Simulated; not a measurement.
# HfTc: pressure against volume, fitted

```yaml
crystal:
  lattice:
    - [3.27000, 0.00000, 0.00000]
    - [0.00000, 3.27000, 0.00000]
    - [0.00000, 0.00000, 3.27000]
  atoms:
    - { symbol: Hf, position: [0.00000, 0.00000, 0.00000] }
    - { symbol: Tc, position: [0.50000, 0.50000, 0.50000] }
```

Atom numbers follow the list: Hf1, Tc2.

The conventional cell has a = 3.270 Å, b = 3.270 Å, c = 3.270 Å, α = 90.00°, β = 90.00°, γ = 90.00°. Hf (atom 1) is surrounded by 8 Tc at 2.83 Å. Tc (atom 2) has 8 Hf at 2.83 Å as nearest neighbours.

The cell comes from COD entry 1523439, which wasn't checked; take it as a given geometry.

Spin polarisation is left out, and whether a magnetic state lies lower isn't shown here.

Spin–orbit coupling is left out, though it moves levels of the heavy atoms by tenths of an eV or more.

Method: DFT, PBEsol, all-electron LAPW, scalar-relativistic.

The runs use a Γ-centred 13×13×13 k mesh, Fermi–Dirac smearing of 0.05 eV, basis error target 0.5 meV/atom, no spin polarisation.

The cell is scaled evenly. Fractional coordinates are held (clamped ions).

```csv
V (Å³/atom),P (GPa)
16.434,4.71
16.443,4.59
16.784,0.24
17.133,-3.77
17.308,-5.62
17.483,-7.38
17.658,-9.05
17.833,-10.63
18.532,-16.21
```

Task: Fit a third-order Birch–Murnaghan curve to the pressures.

Result: P = (3B0/2)(y^(7/2) − y^(5/2))[1 + (3/4)(B0′ − 4)(y − 1)] with y = (V0/V)^(2/3) fits within 0.01 GPa for V0 = 16.804 Å³/atom, B0 = 202.0 GPa and B0′ = 4.06.

Task: Predict the pressure at the withheld volume, 18.182 Å³/atom.

Result: There y = 0.9488, so the fit gives -13.57 GPa; the run gave -13.57 GPa.

Timing: 10 timed runs behind this (inputs of 2 atoms) took 34 to 68 s of wall time each (median 42 s), on one thread of Arm Neoverse V2 or Intel Xeon Platinum 8488C (Sapphire Rapids). Launch command: `dft run input.yaml --threads 1 --pin off --max-ram 3072MiB --backend cpu --events-out ev --progress --plain --runs-dir out`. The hosts were shared with other jobs. The program was a development build.
